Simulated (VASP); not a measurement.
The system is NiSe (Sederholmite).

```
Se Ni
1.0
     3.66130    0.00000    0.00000
    -1.83065    3.17078    0.00000
     0.00000    0.00000    5.35620
Se Ni
2 2
Direct
  0.66667 0.33333 0.75000
  0.33333 0.66667 0.25000
  0.00000 0.00000 0.50000
  0.00000 0.00000 0.00000
```

| Property | Result |
| --- | --- |
| Program | VASP 6.6.1 |
| Task | single point |
| Functional | PBE |
| Potentials or basis | VASP PAW PBE potentials, release 64 (Se, Ni) |
| Cutoff | 520 eV |
| k mesh | 8 × 8 × 5 |
| Occupations | fermi-dirac, width 0.05 eV |
| Spin | collinear spin, ferromagnetic start |
| Starting moments | [0.0, 0.0, 1.0, 1.0] μB |

On this cell: pressure 0.0 GPa; largest force under 0.003 eV/Å; net moment 0.00 μB per cell; band gap on the k mesh none (metal or under the smearing width).

The same run follows on a disturbed copy (atoms moved at random, drawn with an rms of 0.05 Å):

```
Se Ni
1.0
     3.66130    0.00000    0.00000
    -1.83065    3.17078    0.00000
     0.00000    0.00000    5.35620
Se Ni
2 2
Direct
  0.66700 0.33290 0.75056
  0.34739 0.67441 0.24629
  0.99325 0.99167 0.49056
  0.01394 0.00965 0.00010
```

Q: What does the disturbed cell give?

A: The energy (extrapolated to zero smearing) moves by +3.5 meV/atom; pressure 0.2 GPa; largest force 0.301 eV/Å; net moment 0.00 μB per cell; band gap on the k mesh none (metal or under the smearing width).

Forces in eV/Å, atoms in the order of the input:
```
Se   0.090  0.052 -0.132
Se  -0.155 -0.120  0.023
Ni   0.097  0.103  0.266
Ni  -0.031 -0.035 -0.156
```

Stress tensor (GPa, compression positive):
```
 1.18  0.17  0.06
 0.17  0.96  0.03
 0.06  0.03 -1.66
```

Run times: of two timed runs behind this (PBE single point; inputs of 4 atoms), the shorter needed 61 s of wall time and the longer 6.8 min, on one MPI rank of AMD EPYC 9R45 (Zen 5). Launch command: `mpirun -np 1 vasp_std > vasp.out`. The hosts were shared with other jobs, which can slow a run.
